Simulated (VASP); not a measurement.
## GaHO2: equation of state with PBE

The system is GaHO2.

```
Ga O H
1.0
     2.96465    0.00000    0.00000
     0.00000    4.33356    0.00000
     0.00000    0.00000    4.90007
Ga O H
2 4 2
Direct
  0.00000 0.77525 0.00125
  0.50000 0.22475 0.50125
  0.50000 0.00880 0.85026
  0.00000 0.99120 0.35026
  0.50000 0.49504 0.14305
  0.00000 0.50496 0.64305
  0.00000 0.69493 0.51875
  0.50000 0.30507 0.01875
```

The cell comes from a database or a generator and needn't be the stable form of this composition.

```yaml
Program: VASP 6.6.1
Task: equation of state
Functional: PBE
Potentials_or_basis: VASP PAW PBE potentials, release 64 (Ga_d, O, H)
Cutoff: 520 eV
k_mesh: 9 × 6 × 6
Occupations: fermi-dirac, width 0.05 eV
Spin: no spin polarisation
```

| Property | Result |
| --- | --- |
| Equilibrium volume | 8.22 Å³/atom |
| Bulk modulus at fixed shape and positions | 187 GPa |
| Pressure derivative of the bulk modulus | 4.3 |

Energy against volume, from the lowest point:
```
volume (Å³/atom)  energy (meV/atom)
           7.397              57.61
           7.554              36.24
           7.712              20.30
           7.869               9.26
           8.027               2.64
           8.184               0.00
           8.341               0.95
```

All runs of the series together: 8.4 min on 1 thread of Intel(R) Xeon(R) 6975P-C (Granite Rapids), on a shared host.

Caveat: the cell was scaled at fixed shape and fractional positions, which overstates the stiffness of a crystal with free parameters, most of all of layers and chains.
